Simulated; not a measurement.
**Fe: the order of phases at one pressure**

Aim: bring Fe in several structures (bcc, hcp, simple hexagonal, sc, beta tin) to one pressure and rank them by enthalpy. The pressure is set by scaling the first phase. The runs shown use PAW.

Method: DFT, PBE, PAW with the program's default frozen-core files, scalar-relativistic.

## Step 1: The system as given

Symmetry: Im-3m, No. 229, cubic system. The conventional cell has a = 2.833 Å, b = 2.833 Å, c = 2.833 Å, α = 90.00°, β = 90.00°, γ = 90.00°. Fe (site symmetry m-3m) has 8 Fe at 2.45 Å as nearest neighbours.

As a file:

```cif
data_structure
_symmetry_space_group_name_H-M 'P 1'
_symmetry_Int_Tables_number 1
_cell_length_a 2.4531
_cell_length_b 2.4531
_cell_length_c 2.4531
_cell_angle_alpha 109.471
_cell_angle_beta 109.471
_cell_angle_gamma 109.471
_cell_volume 11.36
loop_
_atom_site_label
_atom_site_type_symbol
_atom_site_fract_x
_atom_site_fract_y
_atom_site_fract_z
_atom_site_occupancy
Fe1 Fe 0.00000 0.00000 0.00000 1
```

## Step 2: Cell relaxed at zero pressure, PAW

File input.yaml:

```yaml
crystal:
  lattice:
    - [-1.4163059443, 1.4163059443, 1.4163059443]
    - [1.4163059443, -1.4163059443, 1.4163059443]
    - [1.4163059443, 1.4163059443, -1.4163059443]
  atoms:
    - { symbol: Fe, position: [0.0, 0.0, 0.0], spin: 2.5 }
magnetization:
  spin_polarized: true
kpoints:
  mp_grid: { grid: [22, 22, 22] }
scf:
  occupations: { method: fermi_dirac, width: 0.1 }
hamiltonian:
  xc: pbe
  pseudopotentials: { kind: paw }
output:
  forces: true
  stress: true
relax:
  f_tol: 0.005
  max_steps: 40
  cell: {}
```

Run with:

```sh
dft run input.yaml --threads 2 --pin off --max-ram 7168MiB --backend cpu --events-out ev --progress --plain --runs-dir out
```

Further steps of the session: Volume scaled by 0.598, to set the pressure, PAW; Bcc relaxed under pressure, PAW; Hcp relaxed under pressure, PAW; Simple hexagonal relaxed under pressure, PAW; Sc relaxed under pressure, PAW; Beta tin relaxed under pressure, PAW.

**Question.** What will these runs give? Wanted: pressure; lowest.

**Answer**, as computed:

```
    quantity                          value
    pressure                        320 GPa
lowest (PAW)  hcp, 639.8 meV/atom under bcc
```

In words: By PAW the order is hcp < bcc < simple hexagonal < beta tin < sc. Only these structures were tried, with electrons smeared by 0.1 eV and without vibrations, so the true ground state may be another. The k meshes differ between phases and weren't tested, which can move differences by some meV. The magnetic state is the one reached from the start moments in this cell; it needn't be the ground state.

**Sources of the measured values.**

The phase is α-iron, space group Im-3m, stable at ambient pressure up to 911 °C and ferromagnetic below its Curie point. Values from reference works are called compiled below; they set the scale and are not fine tests.

The lattice constant is 2.83873 ± 0.00010 Å at room temperature and 4.2 GPa, from Rietveld refinement of neutron diffraction [2]. The bcc iron had formed by decomposition of a deuteride and made up just under half of the sample by mass [2]. A calculation should be compared at that pressure, since the lattice constant is larger at ambient pressure. In a 44 nm epitaxial film on MgO(001), EXAFS gives a nearest-neighbour distance of 2.467 ± 0.004 Å, with a general statistical error of 0.01 Å for such distances [5]. This is slightly below the usual bulk distance at ambient pressure.

The compiled room-temperature elastic constants are C₁₁ = 237, C₁₂ = 141 and C₄₄ = 116 GPa [1]. Polycrystalline iron has a Young's modulus of 213 GPa and a shear modulus of 83 GPa [8], which call for an orientational average of the calculated constants.

The compiled cohesive energy is 4.28 eV per atom at 0 K, relative to neutral ground-state atoms [7]. The α–γ transition at 911 °C takes up 0.90 kJ/mol [12]. It starts from paramagnetic iron, as the Curie point is 770 °C [10], so it does not measure the energy difference between ferromagnetic bcc and fcc iron at zero kelvin.

The same neutron refinement gives a moment of 2.1 ± 1.1 μB per atom [2], too uncertain to test a calculation; the usual value is roughly 2.2 μB. The compiled hyperfine field, from ⁵⁷Fe Mössbauer spectroscopy at 298 K, has a magnitude of 33.04 ± 0.03 T [3]; its sign is negative. The compiled spin-wave stiffness is 281 meV Å², one of several literature values between 266 and 310 meV Å² listed there [11], and the anisotropy constant K₁ is 4.8 × 10⁴ J/m³ at room temperature [9].

Low-temperature calorimetry gives a compiled electronic specific heat coefficient of 5.0 mJ/(mol K²) and a Debye temperature of 464 K [6]. The former includes many-body enhancement and so exceeds what the bare band density of states gives.

Valence-band photoemission at normal emission from epitaxial Fe on ZnSe(001) shows overlapping structures 0.3 and 0.8 eV below the Fermi level, and a further peak at 2.6 eV that is clear above two monolayers [13]. Earlier work on bulk Fe(001), quoted there, places the majority-spin features near Γ at 0.7 and 2.3 eV, and assigns a feature at 0.3 eV to minority spin [13]. Angular integration and photon energy may account for part of the difference. These are peak positions, not exact band energies at Γ, and correlation narrows the measured d bands relative to Kohn–Sham bands.

For the pure metal, the Fe 2p₃/₂ binding energy and the L₃ absorption edge both lie at 707.2 ± 0.1 eV [4]. Both involve a core hole, so neither should be compared with a ground-state core eigenvalue.

Sources

[1] a printed reference work, on elastic constants and waves in cubic crystals
[2] "Hexagonal Close-packed Iron Hydride behind the Conventional Phase Diagram" (2019, doi:10.1038/s41598-019-48817-7)
[3] a printed reference work, on Moessbauer parameters of iron-bearing minerals
[4] "Chemical Interaction and Electronic Structure in a Compositionally Complex Alloy: a Case Study by means of X-ray Absorption and X-ray Photoelectron Spectroscopy" (2020, arXiv:2009.11398)
[5] "Crystal structure and local ordering in epitaxial Fe$_{100-x}$Ga$_x$/MgO(001) films" (2018, arXiv:1802.08740)
[6] a printed reference work, on low temperature specific heats of metals
[7] a printed reference work, on covalent crystals and cohesive energies of elements
[8] a printed reference work, on elastic moduli of polycrystals and temperature coefficients
[9] a printed reference work, on magnetic properties of transition metals for spintronics
[10] a printed reference work, on magnetic properties of alloys, antiferromagnets and ferromagnetic elements
[11] a printed reference work, on exchange stiffness and micromagnetic parameters of ferromagnets
[12] a printed reference work, on enthalpies of phase change and heat capacities
[13] "Interface bonding of a ferromagnetic/semiconductor junction : a photoemission study of Fe/ZnSe(001)" (2006, arXiv:cond-mat/0601710)

Cost: 7 timed runs behind this took 3.9 s to 2.3 min of wall time each (median 12 s), on 2 threads of Arm Neoverse V2. The hosts were shared, and the program was a development build.
